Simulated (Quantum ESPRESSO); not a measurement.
Crystal: SiTe2.

```
Te Si
1.0
     3.80047    0.00000    0.00000
    -1.90024    3.29130    0.00000
     0.00000    0.00000    7.07909
Te Si
2 1
Direct
  0.66667 0.33333 0.22659
  0.33333 0.66667 0.77341
  0.00000 0.00000 0.00000
```

The cell comes from a database or a generator and needn't be the stable form of this composition.

Base run:

- Program: Quantum ESPRESSO 7.5
- Functional: PBEsol
- Potentials or basis: GBRV 1.5 PBEsol
- Cutoff: 612 eV
- Density cutoff: 4898 eV
- k mesh: 8 × 8 × 4
- Occupations: fermi-dirac, width 0.05 eV
- Spin: no spin polarisation

Its results: band gap on the k mesh none (metal or under the smearing width); pressure -1.4 GPa; largest force 0.109 eV/Å.

The run is repeated on the same cell with these changes: functional from PBEsol to LDA; potentials or basis from GBRV 1.5 PBEsol to GBRV 1.5 LDA. What comes out?

Band gap on the k mesh none (metal or under the smearing width); pressure -2.4 GPa; largest force 0.040 eV/Å.

Caveats: this functional lacks dispersion, which binds the layers, so the pressure and a relaxed spacing across them are unreliable (some runs); spin-orbit coupling is left out, which moves the levels of the heavy elements (some runs).

Wall time of the runs with 3 atoms in the input: PBEsol single point, 18 s; LDA band structure, 36 s. They ran on 2 MPI ranks of Arm Neoverse V2. The times give a sense of scale, and aren't a controlled comparison. The hosts were shared, so the times are rough.
